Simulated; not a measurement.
# VS2 (C2/m): equation of state

One table from this session's results is given with a row withheld; the runs are named, their logs left out.

Method: DFT PBE+U (U_eff = 3.2 eV on V 3d), scalar-relativistic, plane waves, PAW.

The runs add the D3(BJ) dispersion term to the functional named.

### The system as given

Symmetry: C2/m, No. 12, monoclinic system. The conventional cell has a = 5.896 Å, b = 3.233 Å, c = 5.558 Å, α = 90.00°, β = 90.12°, γ = 90.00°. V (site symmetry 2/m) is surrounded by 6 S at 2.38 to 2.41 Å. S (site symmetry m) is surrounded by 3 V at 2.38 to 2.41 Å.

Cell or atoms stand a little off a more symmetric structure (P-3m1 at a tolerance of 0.3 Å), so results at this geometry aren't those of that ideal crystal.

Structure file:

```xyz
3
Lattice="3.3613 -0.0743 -0.0028 -1.7449 2.8738 0.0028 -0.0055 0.0032 5.5579" Properties=species:S:1:pos:R:3 pbc="T T T"
V     0.0000    0.0000    0.0000
S     1.6707    0.9018    4.1339
S    -0.0599    1.9010    1.4240
```

This cell comes from an earlier session at PBE+U (U_eff = 3.2 eV on V 3d): 17.656 Å³/atom at -0.01 GPa, on a 10×10×6 mesh.

Volume factors to run: 0.980, 1.020, 0.960, 1.040.

The first run:

The input, input.yaml:

```yaml
crystal:
  lattice:
    - [3.3387124173, -0.0737567424, -0.0027469519]
    - [-1.7332314213, 2.8545313981, 0.0027469518]
    - [-0.005505809, 0.0031787803, 5.5205481068]
  atoms:
    - { symbol: V, position: [0.0, 0.0, 0.0], spin: 1.39 }
    - { symbol: S, position: [0.6697320761, 0.3302679239, 0.7439627348] }
    - { symbol: S, position: [0.3302679239, 0.6697320761, 0.2560372652] }
basis:
  ecutwfc: 420
  ecutrho_ratio: 4
kpoints:
  mp_grid: { grid: [10, 10, 6] }
hamiltonian:
  xc: pbe
  hubbard:
    sites:
      - { species: V, l: d, u_eff: 3.25, starting_ns: start.occupation_matrices }
    ns_hold: { iters: 6 }
  dispersion: d3bj
scf:
  occupations: { method: gaussian, width: 0.05 }
  lower_state_search: "off"
output:
  forces: true
  stress: true
  eigenvalues: true
  populations: true
magnetization:
  spin_polarized: true
relax:
  f_tol: 0.01
  max_steps: 40
  cell: { stress_tol: 0.1, fix: [volume] }
```

The open shells start from the occupation matrices of the run at the neighbouring geometry (file start.occupation_matrices).

Command:

```
dft run input.yaml --threads 4 --pin off --max-ram 10240MiB --backend cpu --events-out ev --progress --plain --runs-dir out
```

Among the steps run: Scaling the volume by 0.980; At 1.020 of the relaxed volume; At 0.960 of the relaxed volume; Scaling the volume by 1.040.

One table of the session follows, with a row left open; its other results are not shown here.

It belongs to the step «The fit». 

| volume (Å³/atom) | energy (meV/atom) | pressure (GPa) | moment of atom 1 (μB) |
| --- | --- | --- | --- |
| 16.949 | 3.63 | 1.76 | 1.25 |
| 17.303 | 0.85 | 0.80 | 1.26 |
| 17.656 | 0.00 | -0.01 | 1.26 |
| 18.009 | ? | ? | ? |
| 18.362 | 2.75 | -1.11 | 1.27 |

Estimate the missing values for volume (Å³/atom) = 18.009.

Worked estimate for «energy (meV/atom)». A straight line through the neighbours (17.656, 0.00) and (18.362, 2.75) gives 0.00 + (2.75 − 0.00) × (18.009 − 17.656) / (18.362 − 17.656) = 1.38; a parabola fitted to 3 rows on both sides gives 0.63.

**Answer.** energy (meV/atom): 0.80; pressure (GPa): -0.69; moment of atom 1 (μB): 1.27. In «energy (meV/atom)» the line misses by +0.58 and the parabola by -0.17.

Caveats from the session: Warnings in the runs' records: filled band counts differ across k points, stability check not made.

Run times: 5 of the runs behind this (inputs of 3 atoms) took 22 to 35 s of wall time each (median 28 s), on 4 threads of Arm Neoverse V2. The hosts were shared, so the times are rough. The program was a development build.
